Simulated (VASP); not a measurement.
## FePt3 (Isoferroplatinum) under changes of volume

One of the cells (14.711 Å³/atom); the others are scaled copies at fixed shape and fractional positions:

```
CELL_PARAMETERS angstrom
3.88959 0.00000 0.00000
0.00000 3.88959 0.00000
0.00000 0.00000 3.88959
ATOMIC_POSITIONS crystal
Pt 0.50000 0.50000 0.00000
Pt 0.50000 0.00000 0.50000
Pt 0.00000 0.50000 0.50000
Fe 0.00000 0.00000 0.00000
```

| Item | Value |
| --- | --- |
| Program | VASP 6.6.1 |
| Functional | PBE |
| Potentials or basis | VASP PAW PBE potentials, release 64 (Pt, Fe) |
| Cutoff | 520 eV |
| k mesh | 7 × 7 × 7 |
| Occupations | fermi-dirac, width 0.05 eV |
| Spin | collinear spin, ferromagnetic start |
| Starting moments | [0.0, 0.0, 0.0, 3.0] μB |

| volume (Å³/atom) | energy over the lowest point (meV/atom) | pressure (GPa) | moment (μB per cell) |
| --- | --- | --- | --- |
| 13.557 | ? | ? | ? |
| 13.846 | 67.20 | 20.6 | 4.05 |
| 14.134 | 35.55 | 14.3 | 4.16 |
| 14.711 | 2.97 | 3.7 | 4.33 |
| 15.000 | 0.00 | -0.8 | 4.40 |
| 15.288 | 4.64 | -4.7 | 4.45 |

Problem. What does the run at 13.557 Å³/atom give?

Solution. Energy over the lowest point 110.69 meV/atom; pressure 27.6 GPa; moment 3.93 μB per cell.

Worked out: A Birch-Murnaghan fit of order 3 (a polynomial in V^(-2/3)) to the other rows has its minimum at 14.96 Å³/atom with B0 = V·E''(V) = 223 GPa and B' = 4.8. It gives 110.92 meV/atom at 13.557 Å³/atom, against the run's 110.69, and -dE/dV = 27.8 GPa, against 27.6. A parabola through the other rows of the moment, of slope 0.446 μB per Å³/atom there, extrapolates to 3.93 μB, against the run's 3.93.

Energies are extrapolated to zero smearing.

Time and hardware: 6 timed runs behind this (PBE equation of state; inputs of 4 atoms) needed 3.7 to 4.7 min of wall time each (median 4 min), on one MPI rank of AMD EPYC 7R43 (Zen 3). Launch command: `mpirun -np 1 vasp_std > vasp.out`. The hosts were shared, so the times are rough.
